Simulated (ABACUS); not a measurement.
ZnSe (Stilleite):

```
CELL_PARAMETERS angstrom
0.00000 2.83380 2.83380
2.83380 0.00000 2.83380
2.83380 2.83380 0.00000
ATOMIC_POSITIONS crystal
Se 0.25000 0.25000 0.25000
Zn 0.00000 0.00000 0.00000
```

Base run:

```yaml
Program: ABACUS 3.10.1
Functional: HLE16
Potentials_or_basis: SG15 ONCV 1.2 PBE
Cutoff: 1184 eV
Density_cutoff: 4735 eV
Basis: plane waves
k_mesh: 6 × 6 × 6
Occupations: fermi-dirac, width 0.05 eV
Spin: no spin polarisation
```

Its results: band gap on the k mesh 2.74 eV, direct; pressure -2.0 GPa.

Task: The run is repeated on the same cell with these changes: functional from HLE16 to MS2; cutoff from 1184 eV to 1374 eV; density cutoff from 4735 eV to 5497 eV; k mesh from 6 × 6 × 6 to 5 × 5 × 5. What comes out?

Result: Band gap on the k mesh 1.93 eV, direct; pressure 132.1 GPa.

Several settings changed at once, so the effect can't be laid on one alone.

Caveats: the potentials were made for another functional, which shifts forces and pressure; the potentials were made for a functional far from this one (some runs); the pressure on the cell as given is tens of GPa (some runs).

Wall-clock times with 2 atoms in the input: HLE16 band structure, 16 s on 4 MPI ranks of Intel Xeon Platinum 8375C (Ice Lake); MS2 band structure, 29 s on 4 MPI ranks of AMD EPYC 7R43 (Zen 3). This isn't a like-for-like benchmark. The hosts were shared with other jobs.
